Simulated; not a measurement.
# FeCo (Wairauite): further runs on the relaxed cell

The task, for FeCo (Wairauite): relax it again with other functionals.

Method: DFT PBE, scalar-relativistic, plane waves, PAW.

1 further run of the same task is left out (set aside as unsound or not needed).

### 1 The starting structure

Symmetry: Pm-3m, No. 221, cubic system. Conventional cell: a = 2.845 Å, b = 2.845 Å, c = 2.845 Å, α = 90.00°, β = 90.00°, γ = 90.00°. Fe (site symmetry m-3m) is surrounded by 8 Co at 2.46 Å. Around Co (site symmetry m-3m) lie 8 Fe at 2.46 Å.

As a file:

```cif
data_structure
_symmetry_space_group_name_H-M 'Pm-3m'
_symmetry_Int_Tables_number 221
_cell_length_a 2.8449
_cell_length_b 2.8449
_cell_length_c 2.8449
_cell_angle_alpha 90.000
_cell_angle_beta 90.000
_cell_angle_gamma 90.000
_cell_volume 23.02
loop_
_atom_site_label
_atom_site_type_symbol
_atom_site_symmetry_multiplicity
_atom_site_Wyckoff_symbol
_atom_site_fract_x
_atom_site_fract_y
_atom_site_fract_z
_atom_site_occupancy
Fe1 Fe 1 b 0.50000 0.50000 0.50000 1
Co1 Co 1 a 0.00000 0.00000 0.00000 1
```

It is the result of an earlier relaxation at this level (volume 11.51 Å³/atom; gap on the mesh: none (metal), site moments up to 2.8 μB).

### 2 Relaxing with PBEsol

Input file input.yaml:

```yaml
crystal:
  lattice:
    - [2.8448777287, 0.0, 0.0]
    - [0.0, 2.8448777287, 0.0]
    - [0.0, 0.0, 2.8448777287]
  atoms:
    - { symbol: Fe, position: [0.5, 0.5, 0.5], spin: 3.09 }
    - { symbol: Co, position: [0.0, 0.0, 0.0], spin: 2.02 }
basis:
  ecutwfc: 420
kpoints:
  mp_grid: { grid: [14, 14, 14] }
hamiltonian:
  xc: pbesol
scf:
  occupations: { method: gaussian, width: 0.1 }
output:
  forces: true
  stress: true
  eigenvalues: true
  populations: true
  write_density: true
  write_potential: true
  elf: true
  volumetric_format: npy
magnetization:
  spin_polarized: true
relax:
  adjacent_minimum: "off"
  f_tol: 0.005
  max_steps: 50
  cell: { stress_tol: 0.05 }
```

Command:

```sh
dft run input.yaml --threads 1 --pin off --max-ram 2560MiB --backend cpu --events-out ev --progress --plain --runs-dir out
```

Standard output:

```text
Warning: RAYON_NUM_THREADS=1 ignored (pool sized by the plan → 1); use --threads N
Engine: dft, x86_64-unknown-linux-gnu
Pseudopotentials: kind: paw
Pseudopotential: Fe, paw, valence charge 16, recommended cutoff 420 eV (normal), Fe.paw
Pseudopotential: Co, paw, valence charge 17, recommended cutoff 420 eV (normal), Co.paw
Functional definition: PBEsol
  exchange = pbesol_x
  correlation = pbesol_c
Crystal: 2 atoms, lattice volume = 23.025 Å³
Basis set: ecut = 420 eV, 461 PW (Γ), exchange–correlation on 40×40×40 points (8 copies of the dense FFT grid, shifted against one another)
Bands: 24, of which v1, the nominal top of the filled ones, is band 17 counted from 1 (16 counted from 0)
Symmetry: 48 space group operations
Space group: Pm-3m (ITA 221), of the structure as read, at distance tolerance 2.8e-5 Å
Magnetic group: BNS 221.92 (UNI 1594), of the structure as read, at distance tolerance 2.8e-5 Å
k-points: 120 of 2744
Non-local potential: Fe, projectors of the file, l = 0: 3, l = 1: 2, l = 2: 3, l = 3: 1
Non-local potential: Co, projectors of the file, l = 0: 3, l = 1: 2, l = 2: 3, l = 3: 1
PAW form: soft (Blöchl's): semilocal exchange-correlation on the pseudo side does not see the compensation charge
PAW frozen core: Fe, regenerated for the run's functional, and the local potential with it (the file was generated under x = pbe(κ = 0.804, μ = 0.2195149727645171), c = pbe(β = 0.06672455060314922))
PAW frozen core: Co, regenerated for the run's functional, and the local potential with it (the file was generated under x = pbe(κ = 0.804, μ = 0.2195149727645171), c = pbe(β = 0.06672455060314922))
PAW one-centre angular grid: Fe, 590 points (default); XC on 64 Gauss nodes
PAW one-centre angular grid: Co, 590 points (default); XC on 64 Gauss nodes
Initial density: superposition of atomic densities (chi_scale 0.1, normalization cell)
Starting moments: Σ|m| = 5.11 μB on 2 of 2 sites
Initial wavefunctions: pseudopotential atomic-orbital guess
Functional: x = pbesol(κ = 0.804, μ = 0.12345679012345678), c = pbesol(β = 0.046)
SCF iter   1: F=—  HF=-9541.784770 eV  |F-HF|=—  |Δ(HF+E_count)|=         —  Δρ=9.74e-2 (↑4.65e-2 ↓9.74e-2)  dr2=2.72e0  dr2_m=2.07e-1  M=4.782 μB ∫|m|=4.862 μB  β_m=0.30  ethr=3.10e-3  ⟨swp⟩=4.7  Hψ=20840  notcnv=0
Mixer restart at iter 1: flushing history
preconditioner: auto → none  [metal: Δε(μ)=0.004 eV  Ē_g=9.901 eV  σ=0.100 eV  W_gap=0.02  n_scr=6 (ndim 8)  ℏωp=31.9 eV  f_vac=0.000  D(μ)=0.88/eV (n_scr^D=6)  sad-step TF]
SCF iter   2: F=—  HF=-9540.911452 eV  |F-HF|=—  |Δ(HF+E_count)|=   8.73e-1  Δρ=4.53e-2 (↑1.39e-2 ↓4.53e-2)  dr2=3.07e-1  dr2_m=1.38e-1  M=4.765 μB ∫|m|=4.877 μB  β_m=0.38  ethr=3.10e-3  ⟨swp⟩=2.7  Hψ=11070  notcnv=0  defer=459
SCF iter   3: F=—  HF=-9541.369399 eV  |F-HF|=—  |Δ(HF+E_count)|=   4.58e-1  Δρ=1.72e-2 (↑1.72e-2 ↓1.72e-2)  dr2=4.70e-2  dr2_m=4.28e-2  M=4.703 μB ∫|m|=4.862 μB  β_m=0.47  ethr=9.29e-4  ⟨swp⟩=2.2  Hψ=8184  notcnv=0  defer=460
SCF iter   4: F=—  HF=-9541.643749 eV  |F-HF|=—  |Δ(HF+E_count)|=         —  Δρ=2.30e-2 (↑1.44e-2 ↓2.30e-2)  dr2=2.05e-1  dr2_m=1.10e-2  M=4.607 μB ∫|m|=4.786 μB  β_m=0.47  ethr=1.43e-4  ⟨swp⟩=2.2  Hψ=10909  notcnv=0  defer=455
Mixer restart at iter 4: flushing history
SCF iter   5: F=—  HF=-9541.842030 eV  |F-HF|=—  |Δ(HF+E_count)|=   1.98e-1  Δρ=2.90e-2 (↑2.09e-2 ↓2.90e-2)  dr2=4.21e-1  dr2_m=6.76e-3  M=4.569 μB ∫|m|=4.775 μB  β_m=0.27  ethr=1.43e-4  ⟨swp⟩=2.8  Hψ=11938  notcnv=0  defer=450
SCF iter   6: F=—  HF=-9541.791641 eV  |F-HF|=—  |Δ(HF+E_count)|=   5.04e-2  Δρ=5.18e-3 (↑4.92e-3 ↓5.18e-3)  dr2=9.07e-3  dr2_m=2.36e-3  M=4.571 μB ∫|m|=4.773 μB  β_m=0.64  ethr=1.43e-4  ⟨swp⟩=2.4  Hψ=11674  notcnv=0  defer=458
SCF iter   7: F=—  HF=-9541.872752 eV  |F-HF|=—  |Δ(HF+E_count)|=   8.11e-2  Δρ=2.36e-3 (↑1.18e-3 ↓2.36e-3)  dr2=1.70e-3  dr2_m=1.74e-4  M=4.537 μB ∫|m|=4.763 μB  β_m=0.73  ethr=2.75e-5  ⟨swp⟩=2.0  Hψ=10722  notcnv=0  defer=457
SCF iter   8: F=—  HF=-9541.872833 eV  |F-HF|=—  |Δ(HF+E_count)|=   8.12e-5  Δρ=3.07e-3 (↑3.07e-3 ↓2.72e-3)  dr2=4.32e-3  dr2_m=6.30e-5  M=4.535 μB ∫|m|=4.762 μB  β_m=0.52  ethr=5.15e-6  ⟨swp⟩=2.0  Hψ=10494  notcnv=0  defer=457  recentre
SCF iter   9: F=—  HF=-9541.872563 eV  |F-HF|=—  |Δ(HF+E_count)|=   2.70e-4  Δρ=1.32e-3 (↑6.59e-4 ↓1.32e-3)  dr2=5.47e-4  dr2_m=4.69e-5  M=4.537 μB ∫|m|=4.763 μB  β_m=0.56  ethr=5.15e-6  ⟨swp⟩=2.0  Hψ=10632  notcnv=0  defer=457
SCF iter  10: F=—  HF=-9541.872523 eV  |F-HF|=—  |Δ(HF+E_count)|=   3.97e-5  Δρ=3.68e-4 (↑1.19e-4 ↓3.68e-4)  dr2=2.90e-5  dr2_m=6.24e-6  M=4.537 μB ∫|m|=4.763 μB  β_m=0.78  ethr=1.66e-6  ⟨swp⟩=1.6  Hψ=6937  notcnv=0  defer=457
SCF iter  11: F=—  HF=-9541.872522 eV  |F-HF|=—  |Δ(HF+E_count)|=   1.06e-6  Δρ=6.15e-5 (↑2.62e-5 ↓6.15e-5)  dr2=8.81e-7  dr2_m=1.56e-7  M=4.537 μB ∫|m|=4.763 μB  β_m=0.71  ethr=8.80e-8  ⟨swp⟩=2.1  Hψ=7686  notcnv=0  defer=457
SCF iter  12: F=—  HF=-9541.872522 eV  |F-HF|=—  |Δ(HF+E_count)|=   1.82e-7  Δρ=1.79e-5 (↑6.72e-6 ↓1.79e-5)  dr2=7.83e-8  dr2_m=9.14e-9  M=4.537 μB ∫|m|=4.763 μB  β_m=0.80  ethr=2.67e-9  ⟨swp⟩=2.1  Hψ=7473  notcnv=0  defer=457
SCF iter  13: F=-9541.872522 eV  HF=-9541.872522 eV  |F-HF|=6.70e-8  |Δ(HF+E_count)|=   8.82e-9  Δρ=1.64e-5 (↑2.71e-6 ↓1.64e-5)  dr2=7.45e-8  dr2_m=1.02e-8  M=4.537 μB ∫|m|=4.763 μB  ethr=2.37e-10  ⟨swp⟩=9.1  Hψ=33370  notcnv=0
SCF 1 converged in 13 iterations: F = -9541.872522 eV  dr2 = 7.45e-8
relax step   1: F+E_penalty+E_count = -9541.87252223 eV  Δ(F+E_penalty+E_count) = +0.000e0 eV  max|allowed force component| = 8.888e-29 eV/Å  Δτ_max = 0.0000 Å  P = -9.204 GPa  Ω = 23.025 Å³  (13 SCF iters, dr2 threshold 1.00e-7 eV, accepted)
[... 17 lines left out ...]
relax step   2: F+E_penalty+E_count = -9541.89959207 eV  Δ(F+E_penalty+E_count) = -2.707e-2 eV  max|allowed force component| = 7.626e-30 eV/Å  Δτ_max = 0.0000 Å  P = -3.425 GPa  Ω = 22.361 Å³  energy of the carried Pulay correction = +6.330e-4 eV  (10 SCF iters, dr2 threshold 2.00e-7 eV, accepted)
[... 15 lines left out ...]
relax step   3: F+E_penalty+E_count = -9541.90378803 eV  Δ(F+E_penalty+E_count) = -4.196e-3 eV  max|allowed force component| = 8.217e-30 eV/Å  Δτ_max = 0.0000 Å  P = +0.192 GPa  Ω = 21.986 Å³  energy of the carried Pulay correction = +9.995e-4 eV  (10 SCF iters, dr2 threshold 2.00e-7 eV, accepted)
[... 11 lines left out ...]
relax step   4: F+E_penalty+E_count = -9541.90378038 eV  Δ(F+E_penalty+E_count) = +7.650e-6 eV  max|allowed force component| = 1.236e-29 eV/Å  Δτ_max = 0.0000 Å  P = -0.001 GPa  Ω = 22.005 Å³  energy of the carried Pulay correction = +9.802e-4 eV  (7 SCF iters, dr2 threshold 9.23e-8 eV, accepted)
[... 13 lines left out ...]
relax step   5: F+E_penalty+E_count = -9541.90298266 eV  Δ(F+E_penalty+E_count) = +7.977e-4 eV  max|allowed force component| = 3.418e-29 eV/Å  Δτ_max = 0.0000 Å  P = -0.040 GPa  Ω = 22.005 Å³  stress off target by 4.00e-2 GPa  SCF on the basis re-selected at this cell (its energy is not comparable with the rows above)  (10 SCF iters)
basis re-selected at this cell: Δ(F+E_penalty+E_count) = +7.977e-4 eV, ΔP = -0.039 GPa vs the last step (what re-selecting the basis moved, of the pressure what is left beyond the Pulay correction that the steps carried, after the strain that the cell walked since its last selection, with what the two solves' SCF thresholds leave and, on support functions, any second-order correction that the steps lacked; it is no measure of the basis error at this ecutwfc). This SCF's stress stands 4.00e-2 GPa from its target on what of the cell is left free (relax.cell.stress_tol is 5.00e-2 GPa) and its largest allowed force component is 3.42e-29 eV/Å (relax.f_tol is 5.00e-3 eV/Å): within both
SCF converged after 10 iterations
Magnetization: 4.4916 μB (18.7458 up, 14.2542 down)
Absolute magnetization: 4.6923 μB (∫|ρ↑−ρ↓|, with the PAW one-centre terms)
Spin contamination: 0.0653 ħ² per cell (⟨S²⟩ above its minimum at these occupations)
Per-site moments (μB) at R_I (Å): [(2.7430989789811626, 1.0010687807805798), (1.8153967231434762, 1.0010687807805798)]
Free energy (F): -9541.902983 eV
Harris-Foulkes:  -9541.902983 eV  (|F-HF|=7.28e-12)
Internal energy: -9541.895502 eV  (E = F + TS)
E sigma→0 (E₀):  -9541.899242 eV
Entropy (-TS):   -0.007481 eV (-3.741 meV/atom)
Fermi energy:    19.177434 eV
--- Per-component energies (eV) ---
  E_band       = -452.141388
  E_kinetic    = 803.613290
  E_local      = -4880.135711  (includes V_loc(G=0)·N_el)
  E_nonlocal   = 676.911820
  E_hartree    = 2044.278038
  E_xc         = -274.933402
  E_vxc        = -356.023092  (∫ρ·V_xc dr)
  E_paw        = -2818.182082  (= ΣΔE_a)
  E_vpaw       = -785.064682  (= ΣTr[D̂ρ^β])
  E_aug_tail   = 0.000958  (compensation charges beyond the density's cutoff)
  E_ewald      = -5093.816035
  E_core_change = 0.367621  (= ΣΔE_core)
  E_smearing   = -0.007481  (= −TS)
  E_closure    = 0.000000  (closes the sum)
  Σ components = -9541.902983   (vs F -9541.902983, Δ=0.00e0)
--- Forces (eV/Å), atoms counted from 1 ---
  atom   1  Fe     0.00000000     0.00000000     0.00000000
  atom   2  Co    -0.00000000    -0.00000000     0.00000000
  max |Σ_I F_I| component: 6.63e-29 eV/Å
--- Stress (GPa, compression-positive) ---
       -0.039985       0.000000      -0.000000
        0.000000      -0.039985       0.000000
       -0.000000       0.000000      -0.039985
  P = ⅓ Tr σ = -0.0400 GPa (-0.400 kbar)
--- Band table (eV; the first three rows and the last of 240) ---
  k-point 0 ↑: bands = ["-77.0151", "-69.4492", "-40.3898", "-40.3898", "-40.3898", "-35.5795", "-35.5795", "-35.5795", "9.7129", "13.5191", "13.5191", "16.0014", "16.0014", "16.0014", "17.2407", "17.2407", "18.3917", "18.3917", "18.3917", "28.3751", "28.3751", "28.3751", "34.2014", "34.2014"]
  k-point 1 ↑: bands = ["-77.0149", "-69.4489", "-40.3920", "-40.3895", "-40.3895", "-35.5834", "-35.5794", "-35.5794", "9.8208", "13.5641", "13.5649", "16.0004", "16.0004", "16.0300", "17.1941", "17.2591", "18.3034", "18.3034", "18.3605", "27.6045", "28.5767", "28.5767", "34.2318", "34.7699"]
  k-point 2 ↑: bands = ["-77.0143", "-69.4482", "-40.3981", "-40.3885", "-40.3885", "-35.5943", "-35.5792", "-35.5792", "10.1399", "13.6924", "13.6973", "16.0011", "16.0011", "16.1149", "17.0564", "17.3128", "18.0634", "18.0634", "18.2687", "25.9576", "29.1555", "29.1555", "34.3254", "35.6877"]
  k-point 119 ↓: bands = ["-74.7951", "-66.2348", "-38.2753", "-38.2753", "-38.2753", "-32.5288", "-32.5288", "-32.5288", "16.3964", "16.3964", "16.3964", "16.7661", "16.7661", "16.7661", "19.7479", "19.7479", "20.7378", "20.7378", "27.9007", "27.9007", "27.9007", "28.2559", "28.2559", "28.2559"]
--- Relaxed structure (4 steps of the walk, 4 accepted, 1 SCFs on fresh bases) ---
  F+E_penalty+E_count = -9541.90298266 eV   max|allowed force component| = 3.418e-29 eV/Å   (the final SCF, on the basis selected at the relaxed cell)
  cell:  # Å, volume = 22.0053 Å³
    - [2.802265842719992, 2.888894916580853e-34, -1.2839532962581572e-34]
    - [-7.7037197775489426e-34, 2.802265842719992, 0.0]
    - [6.419766481290786e-35, 0.0, 2.802265842719992]
  atoms:
    - { symbol: Fe, position: [0.49999999999999994, 0.49999999999999994, 0.49999999999999994] }
    - { symbol: Co, position: [2.5386810894011063e-35, -4.231135148958231e-36, 1.346868250165219e-47] }
--- Löwdin populations: 2 sites ---
  site symbol       q [e]    m [muB]
     0     Fe     15.7532     2.8121
     1     Co     16.7659     1.8102
  spilling = 0.014574 (of n_electrons = 33.000000)
```

Wall time 31 s (1 thread of Intel Xeon 6975P-C (Granite Rapids), shared host); peak memory 0.48 GiB.

Step by step:

| step | energy from step 1 (eV/cell) | largest force component (eV/Å) | pressure (GPa) | volume (Å³) |
| --- | --- | --- | --- | --- |
| 1 | 0.0000 | 0.0000 | -9.20 | 23.02 |
| 2 | -0.0271 | 0.0000 | -3.42 | 22.36 |
| 3 | -0.0313 | 0.0000 | 0.19 | 21.99 |
| 4 | -0.0313 | 0.0000 | 0.00 | 22.01 |
| 5 | -0.0305 | 0.0000 | -0.04 | 22.01 |

Step 1 is the start. Step 5 repeats the geometry before it on a plane-wave basis chosen anew for that cell, so its energy need not be comparable with the rows above.

|  | before | after | change |
| --- | --- | --- | --- |
| a (Å) | 2.845 | 2.802 | -1.5 % |
| b (Å) | 2.845 | 2.802 | -1.5 % |
| c (Å) | 2.845 | 2.802 | -1.5 % |
| volume (Å³/atom) | 11.51 | 11.00 | -4.4 % |
| shortest distance (Å) | 2.464 | 2.427 | -1.5 % |
| space group (0.01 Å) | Pm-3m | Pm-3m | same |

Forces and stress were held to the start's 48 operations: a distortion of lower symmetry was not tested.

By site:

```tsv
atom	moment in the atom's sphere (μB)	Löwdin electrons
Fe1	2.74	15.75
Co2	1.82	16.77
```

The Löwdin counts miss 0.48 of the 33 electrons, which the atomic orbitals do not span, so they are no charges.

Density in a lattice plane of the grid's cell (edges 2.80 and 2.80 Å, at 0.500 of the third edge), which holds Fe.

Ten even steps from ' ' (0.26 e/Å³) to '@' (29.75 e/Å³):
```
                                                
                                                
                                                
                                                
                                                
                    ..........                  
                ....::------::....              
              ....--==******==--....            
              ..::==**%%@@%%**==::..            
              ..::==##@@@@@@##==::..            
              ..::==**%%@@%%**==::..            
              ....--==******==--....            
                ....::------::....              
                    ..........                  
                                                
                                                
                                                
                                                
                                                
                                                
```
Columns run along the first of these edges and rows up along the second, over one cell in 24 and 20 even steps from the bottom left corner. Atoms in the plane (fractional): Fe at (0.50, 0.50).

ELF in the same plane.

Ten even steps from '0' (0.15) to '9' (0.86):
```
222223222211111222232222
222222221100000112222222
222222110000000001122222
332221000000000000012223
332210000112221100001223
322100012234443221000122
221000023456665432000012
211000134678887643100011
211000135789998753100011
210000235789998753200001
211000135789998753100011
211000134678887643100011
221000023456665432000012
322100012234443221000122
332210000112221100001223
332221000000000000012223
222222110000000001122222
222222221100000112222222
222223222211111222232222
222223332222222223332222
```
Columns run along the first of these edges and rows up along the second, over one cell in 24 and 20 even steps from the bottom left corner. Atoms in the plane (fractional): Fe at (0.50, 0.50).

Both are smooth fields of the valence electrons: close to the nuclei they are not physical.

Spin density (up less down) in a lattice plane of the grid's cell (edges 2.80 and 2.80 Å, at 0.500 of the third edge), which holds Fe.

Values in e/Å³, 12 rows by 12 columns:
```
-0.02 -0.02 -0.02 -0.01  0.00  0.01  0.02  0.01  0.00 -0.01 -0.02 -0.02
-0.02 -0.02 -0.01  0.01  0.05  0.10  0.12  0.10  0.05  0.01 -0.01 -0.02
-0.02 -0.01  0.01  0.06  0.17  0.38  0.51  0.38  0.17  0.06  0.01 -0.01
-0.01  0.00  0.05  0.17  0.52  1.20  1.63  1.20  0.52  0.17  0.05  0.00
-0.01  0.01  0.10  0.38  1.20  3.02  4.24  3.02  1.20  0.38  0.10  0.01
 0.00  0.02  0.12  0.51  1.63  4.24  6.00  4.24  1.63  0.51  0.12  0.02
-0.01  0.01  0.10  0.38  1.20  3.02  4.24  3.02  1.20  0.38  0.10  0.01
-0.01  0.00  0.05  0.17  0.52  1.20  1.63  1.20  0.52  0.17  0.05  0.00
-0.02 -0.01  0.01  0.06  0.17  0.38  0.51  0.38  0.17  0.06  0.01 -0.01
-0.02 -0.02 -0.01  0.01  0.05  0.10  0.12  0.10  0.05  0.01 -0.01 -0.02
-0.02 -0.02 -0.02 -0.01  0.00  0.01  0.02  0.01  0.00 -0.01 -0.02 -0.02
-0.02 -0.02 -0.02 -0.02 -0.01 -0.01  0.00 -0.01 -0.01 -0.02 -0.02 -0.02
```
Columns run along the first of these edges and rows up along the second, over one cell in 12 and 12 even steps from the bottom left corner. Atoms in the plane (fractional): Fe at (0.50, 0.50).

(Part 1 of 3 ends here.)
